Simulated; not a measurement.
Cd2SeS: the effect of functional

Crystal: Cd2SeS.

```
Cd Se S
1.0
     4.23957    0.00000    0.00000
    -2.11978    3.67157    0.00000
     0.00000    0.00000    6.91316
Cd Se S
2 1 1
Direct
  0.33333 0.66667 0.00964
  0.00000 0.00000 0.49023
  0.33333 0.66667 0.62575
  0.00000 0.00000 0.12238
```

The cell comes from a database or a generator and needn't be the stable form of this composition.

The cell isn't the ideal one: volume scaled by 0.96.

Alike in all runs:

```yaml
Program: an electronic-structure code
Task: single point
Potentials_or_basis: all-electron LAPW, scalar-relativistic
Cutoff: 255 eV (chosen from the basis error)
Basis_error_allowed: 0.002 eV/atom
k_mesh: 7 × 7 × 4
Occupations: fermi-dirac, width 0.05 eV
Spin: no spin polarisation
```

```csv
functional,gap on the mesh (eV),pressure (GPa),largest force (eV/Å)
LDA,?,?,?
PBEsol,0.65,-1.0,0.05
r2SCAN,1.25,0.4,0.04
```

Task: What does the run with functional LDA give?

Result: gap on the mesh 0.50 eV; pressure -3.0 GPa; largest force 0.04 eV/Å.

Wall time of the runs with 4 atoms in the input: PBEsol single point, 32 s on 2 threads of Arm Neoverse V2; LDA single point, 37 s on 2 threads of Arm Neoverse V1; r2SCAN single point, 45 s on 2 threads of Arm Neoverse V1. Each time covers all that its run computed. The hosts were shared, and the program was a development build.
